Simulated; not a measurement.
The system is LaS.

```
La S
1.0
     0.00000    2.92700    2.92700
     2.92700    0.00000    2.92700
     2.92700    2.92700    0.00000
La S
1 1
Direct
  0.00000 0.00000 0.00000
  0.50000 0.50000 0.50000
```

Base run:

| Quantity | Value |
| --- | --- |
| Program | unnamed code |
| Functional | PBEsol |
| Potentials or basis | all-electron PAW datasets made for the crystal |
| Cutoff | 280 eV |
| Density cutoff | 1120 eV |
| k mesh | 8 × 8 × 8 |
| Occupations | fermi-dirac, width 0.05 eV |
| Spin | no spin polarisation |

Its results: pressure -2.0 GPa.

Question: After a change of settings the same cell gave: pressure 0.3 GPa. Which change was it?
A. potentials or basis from all-electron PAW datasets made for the crystal to all-electron LAPW, non-relativistic; cutoff from 280 eV to 166 eV; density cutoff from 1120 eV to 664 eV
B. potentials or basis from all-electron PAW datasets made for the crystal to all-electron LAPW, scalar-relativistic; cutoff from 280 eV to 168 eV; density cutoff from 1120 eV to 673 eV; occupations from fermi-dirac, width 0.05 eV to gaussian, width 0.1 eV
C. k mesh from 8 × 8 × 8 to 6 × 6 × 6
D. potentials or basis from all-electron PAW datasets made for the crystal to all-electron LAPW, scalar-relativistic; cutoff from 280 eV to 168 eV; density cutoff from 1120 eV to 673 eV

Answer: A.

Caveats: relativity is left out, which matters for the heavier elements (some runs).

Not every run made on this cell is shown here.

Time and hardware: 12 timed runs behind this (inputs of 2 atoms) needed 1.6 to 69 s of wall time each (median 4.9 s), on 2 threads of various AMD EPYC, Arm Neoverse and Intel Xeon processors. Of these: PBEsol single point (2 runs), 1.6 to 3.5 s each; PBEsol band structure (3 runs), 4.4 to 5 s each. Each time covers all that its run computed. The hosts were shared, and the program was a development build.
